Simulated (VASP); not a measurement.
**NiTe2 (Melonite) in VASP: convergence with ENAUG**

Crystal: NiTe2 (Melonite).

```xyz
3
Lattice="3.8610 0.0000 0.0000 -1.9305 3.3437 0.0000 0.0000 0.0000 5.2970" Properties=species:S:1:pos:R:3 pbc="T T T"
Te    1.9215    1.1172    3.9736
Te   -0.0123    2.2333    1.3318
Ni    0.0106   -0.0068    0.0163
```

The cell isn't the ideal one: atoms moved at random, drawn with an rms of 0.02 Å.

| Item | Value |
| --- | --- |
| Program | VASP 6.6.1 |
| Task | single point |
| Functional | r2SCAN |
| Potentials or basis | VASP PAW PBE potentials, release 64 (Te, Ni) |
| Cutoff | 500 eV |
| k mesh | 6 × 6 × 4 |
| Occupations | gaussian, width 0.02 eV |
| Spin | collinear spin, ferromagnetic start |
| Starting moments | [0.0, 0.0, 1.0] μB |

These are the settings of the first run; the series varies ENAUG, with any setting tied to it.

Hardware: 1 thread of Intel(R) Xeon(R) Platinum 8488C (Sapphire Rapids), on a shared host.

```csv
ENAUG,"energy less the tightest run, at zero smearing (meV/atom)",pressure (GPa),largest force (eV/Å),SCF cycles,CPU time (s),peak memory (GiB)
300,0.33,-0.56,0.302,17,230,0.24
400,0.92,-0.57,0.311,17,250,0.25
500,0.63,-0.57,0.329,17,270,0.25
700,0.67,-0.56,0.310,17,250,0.26
900,0.33,-0.55,0.318,17,250,0.27
1200,0.06,-0.53,0.317,17,240,0.29
1600,0.00,-0.52,0.327,17,230,0.3
```

Against the tightest run, the energy stays within 1 meV/atom from 300 on; the pressure stays within 0.1 GPa from 300 on. Not settled before the last step: the largest force (to 0.005 eV/Å). The tightest run that finished is the yardstick and may itself not be fully converged.

Caveat, for the tightest run too: the PAW data sets were made with another functional, which shifts forces and pressure a little. The run has no spin-orbit coupling, so splittings on Te are missing.
